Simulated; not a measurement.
SnS$_{2}$: how the plane-wave cutoff moves the results

These are results of DFT PBE, scalar-relativistic, plane waves, PAW, not measurements.

```
Sn S
1.0
     3.72908    0.00784    0.04385
    -1.85775    3.19758   -0.03216
     0.14718   -0.03968   12.27512
Sn S
2 4
Direct
  0.34160 0.65056 0.62231
  0.69757 0.34042 0.12469
  0.66189 0.32037 0.73528
  0.34854 0.67503 0.24428
  0.00230 0.01091 0.00261
  0.02833 0.00861 0.51065
```

The Γ-centred k-mesh is 8×8×2, the occupation rule is Gaussian smearing, 0.02 eV and the spin treatment is unpolarised. The valence charge of the PAW sets is Sn 14, S 6.

The atoms are held and the plane-wave cutoff is swept. Energies are extrapolated to zero smearing and count from the reference run, 600 eV. The cell was strained and its atoms displaced at random, so that forces don't vanish. Pressure is positive in compression and holds a correction for the finite cutoff (Pulay stress).

Times are rough; the reference took 23 s on 1 thread of Intel(R) Xeon(R) 6975P-C (Granite Rapids), with other jobs on the host, peak memory 0.71 GiB.

**Question.** One run gave ΔE = 234 meV/atom and P = 2.62 GPa. Which plane-wave cutoff did it use, of 200, 250, 300, 350, 420?

**Answer.** 250 eV. All runs:

```
cutoff (eV)  ΔE (meV/atom) P (GPa) largest change of a force component (eV/Å) gap on mesh (eV) plane waves at Γ  wall time (s)
        200           1911     1.76                                       0.040             1.245               963            5.1
        250            234     2.62                                       0.056             1.320              1323            6.5
        300           25.4     2.47                                       0.024             1.332              1703            8.2
        350           4.38     2.34                                       0.010             1.335              2191            9.9
        420           1.06     2.29                                       0.002             1.336              2887             14
        600           0.00     2.28                                       0.000             1.337              4921             23
```

This form isn't the usual stable structure of the compound.